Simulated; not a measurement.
# MnAu under changes of volume

One of the cells (16.503 Å³/atom); the others are scaled copies at fixed shape and fractional positions:

```
Au Mn
1.0
     3.20776    0.00000    0.00000
     0.00000    3.20776    0.00000
     0.00000    0.00000    3.20776
Au Mn
1 1
Direct
  0.00000 0.00000 0.00000
  0.50000 0.50000 0.50000
```

The cell comes from a database or a generator and needn't be the stable form of this composition.

```yaml
Program: an electronic-structure code
Functional: r2SCAN
Potentials_or_basis: all-electron LAPW, scalar-relativistic
Cutoff: 252 eV (chosen from the basis error)
Basis_error_allowed: 0.001 eV/atom
k_mesh: 8 × 8 × 8
Occupations: fermi-dirac, width 0.05 eV
Spin: collinear spin, ferromagnetic start
Starting_moments: "[0.0, 4.0] μB"
```

```csv
volume (Å³/atom),energy over the lowest point (meV/atom),pressure (GPa),moment (μB per cell)
15.513,?,?,?
15.843,13.63,6.5,4.27
16.173,3.72,3.3,4.28
16.503,0.00,0.6,4.30
16.834,1.47,-1.7,4.33
17.164,7.12,-3.7,4.38
17.494,16.54,-5.5,4.41
```

What does the run at 15.513 Å³/atom give?

Energy over the lowest point 30.65 meV/atom; pressure 10.0 GPa; moment 4.26 μB per cell.

Worked out: A Birch-Murnaghan fit of order 3 (a polynomial in V^(-2/3)) to the other rows has its minimum at 16.57 Å³/atom with B0 = V·E''(V) = 121 GPa (rough, since the energies scatter). It gives 30.74 meV/atom at 15.513 Å³/atom, against the run's 30.65, and -dE/dV = 10.3 GPa, against 10.0. A parabola through the other rows of the moment, of slope 0.00582 μB per Å³/atom there, extrapolates to 4.26 μB, against the run's 4.26.

Energies are extrapolated to zero smearing.

Timing: 7 timed runs behind this (r2SCAN single point; inputs of 2 atoms) took 33 to 35 s of wall time each (median 34 s), on 2 threads of Arm Neoverse V1. Launch command: `dft run input.yaml --threads 2 --pin off --max-ram 6144MiB --backend cpu --events-out ev --progress --plain --runs-dir out`. The hosts were shared, so the times are rough. The program was a development build.
